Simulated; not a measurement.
Single points with r2SCAN, PAW, spin-restricted, at the geometries given.

Question: Rank them by the largest positive Bader charge, smallest first.
A.
Bi2Se3 (500 eV, 7×7×7 mesh on the cell that ran, as a rule the primitive one, fermi-dirac 0.0158 eV)
Space group R-3m:H (No. 166). a = 4.187 Å, b = 4.187 Å, c = 28.938 Å, α = 90.00°, β = 90.00°, γ = 120.00°
```
atom  site  symmetry       x       y       z
  Bi    6c        3m  0.6667  0.3333  0.7341
  Se    3a       -3m  0.0000  0.0000  0.0000
  Se    6c        3m  0.3333  0.6667  0.8784
```
B.
SrIr2 (500 eV, 8×8×8 mesh on the cell that ran, as a rule the primitive one, fermi-dirac 0.0231 eV)
Space group Fd-3m:1 (No. 227). a = 7.743 Å, b = 7.743 Å, c = 7.743 Å, α = 90.00°, β = 90.00°, γ = 90.00°
| atom | site | symmetry | x | y | z |
| --- | --- | --- | --- | --- | --- |
| Sr | 8b | -43m | 0.0000 | 0.0000 | 0.5000 |
| Ir | 16c | .-3m | 0.1250 | 0.1250 | 0.1250 |
C.
GeSe (500 eV, 8×8×8 mesh on the cell that ran, as a rule the primitive one, methfessel-paxton 0.0107 eV)
```cif
data_structure
_symmetry_space_group_name_H-M 'Fm-3m'
_symmetry_Int_Tables_number 225
_cell_length_a 5.7328
_cell_length_b 5.7328
_cell_length_c 5.7328
_cell_angle_alpha 90.000
_cell_angle_beta 90.000
_cell_angle_gamma 90.000
_cell_volume 188.41
loop_
_atom_site_label
_atom_site_type_symbol
_atom_site_symmetry_multiplicity
_atom_site_Wyckoff_symbol
_atom_site_fract_x
_atom_site_fract_y
_atom_site_fract_z
_atom_site_occupancy
Ge1 Ge 4 a 0.00000 0.00000 0.00000 1
Se1 Se 4 b 0.50000 0.00000 0.00000 1
```

Answer: C (+0.73 e), A (+1.10 e), B (+1.34 e).

Origins: GeSe, a known structure type with other elements, at an estimated volume; Bi2Se3, a database entry at a rescaled volume; SrIr2, a known structure type with other elements, at an estimated volume. Caveats for one or more cells: no spin-orbit coupling, which can shift this gap by tenths of an eV; many states at the Fermi level without spin polarisation, so a magnetic state may lie lower.

Timing: 3 timed runs behind this (inputs of 2 to 6 atoms) took 28 to 71 s of wall time each, on one thread (processor not recorded). The program was a development build.
